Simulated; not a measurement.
EuNi2As2:

```
Eu As Ni
1.0
    -2.04372    2.04372    5.06339
     2.04372   -2.04372    5.06339
     2.04372    2.04372   -5.06339
Eu As Ni
1 2 2
Direct
  0.00000 0.00000 0.00000
  0.36460 0.36460 0.00000
  0.63540 0.63540 0.00000
  0.25000 0.75000 0.50000
  0.75000 0.25000 0.50000
```

The cell is a database's computed one.

Alike in all runs: program unnamed; functional PBE; potentials or basis built-in PAW; cutoff 420 eV (not typed: the program's choice for these potentials); k mesh 9 × 9 × 9; occupations fermi-dirac, width 0.05 eV.

Starts and where they ended:

```tsv
start	free energy over the lowest (meV/atom)	net moment (μB)	site or absolute moments (μB)	gap
collinear spin, antiferromagnetic start of up to 7 μB	0.0	6.82	Eu +6.67; As -0.01; Ni -0.00	none (metal or under the smearing width)
collinear spin, ferromagnetic start of up to 7 μB	0.0	6.82	Eu +6.67; As -0.01; Ni -0.00	none (metal or under the smearing width)
collinear spin, ferrimagnetic start of up to 7 μB	0.0	6.82	Eu +6.67; As -0.01; Ni -0.00	none (metal or under the smearing width)
no spin polarisation	1353.3	-	-	none (metal or under the smearing width)
collinear spin, random start of up to 0.95 μB	0.0	-6.82	Eu -6.67; As +0.01; Ni +0.00	none (metal or under the smearing width)
```

Allowing spin polarisation gains 1353 meV/atom. A still lower state may exist.

Caveats: without U or exact exchange the f levels are misplaced, which can close gaps and shift moments and volumes; spin-orbit coupling is left out, which moves the levels of the heavy elements (some runs); the magnetic or orbital state may not be the lowest (some runs).

Cost: 5 timed runs behind this (PBE single point; inputs of 5 atoms) took 39 s to 2 min of wall time each (median 70 s), on 2 threads of Arm Neoverse V2. Launch command: `dft run input.yaml --threads 2 --pin off --max-ram 5632MiB --backend cpu --events-out ev --progress --plain --runs-dir out`. The hosts were shared, so the times are rough. The program was a development build.
